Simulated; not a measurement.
Starting structure of a cell relaxation (symmetry kept):

```cif
data_structure
_symmetry_space_group_name_H-M 'P3m1'
_symmetry_Int_Tables_number 156
_cell_length_a 3.8154
_cell_length_b 3.8154
_cell_length_c 6.6061
_cell_angle_alpha 90.000
_cell_angle_beta 90.000
_cell_angle_gamma 120.000
_cell_volume 83.28
loop_
_atom_site_label
_atom_site_type_symbol
_atom_site_symmetry_multiplicity
_atom_site_Wyckoff_symbol
_atom_site_fract_x
_atom_site_fract_y
_atom_site_fract_z
_atom_site_occupancy
Hf1 Hf 1 b 0.33333 0.66667 0.02986 1
Te1 Te 1 a 0.00000 0.00000 0.74743 1
S1 S 1 c 0.66667 0.33333 0.22271 1
```

The calculation used DFT r2SCAN, scalar-relativistic, plane waves, PAW.

Settings: cutoff 500 eV, Γ-centred mesh 12×12×6 on the computed 3-atom cell, Gaussian smearing of 0.01 eV; no spin polarisation.

Q: What does it relax to?

A: The volume rises by 0.21 Å³/atom to 27.97 Å³/atom, and the energy falls by 0.2 meV/atom. Final structure:
```
CELL_PARAMETERS angstrom
3.82124 0.00000 0.00000
-1.91062 3.30929 0.00000
0.00000 0.00000 6.63583
ATOMIC_POSITIONS crystal
Hf 0.33333 0.66667 0.02949
Te 0.00000 0.00000 0.74820
S 0.66667 0.33333 0.22231
```

Course of the relaxation (steps run on the plane waves of an earlier cell, and the basis is chosen afresh near the end, so energy and pressure can step there; trial steps that raised the energy were taken back; energies are free energies):

| step | E − E_final (meV/atom) | largest force component (eV/Å) | P (GPa) | V (Å³/atom) |
| --- | --- | --- | --- | --- |
| 1 | 0.2 | 0.067 | 0.42 | 27.76 |
| 2 | 0.1 | 0.056 | -0.29 | 28.01 |
| 3 | 0.0 | 0.010 | 0.00 | 27.99 |
| 4 | 0.0 | 0.003 | 0.03 | 27.97 |
| 5 | 0.0 | 0.003 | 0.03 | 27.97 |

Spin–orbit coupling is left out, which can shift energies with elements as heavy as these.

The r2SCAN cell relaxation behind this (3 atoms in its input) needed 8.3 min (wall time) on one thread (processor not recorded). The program was a development build.
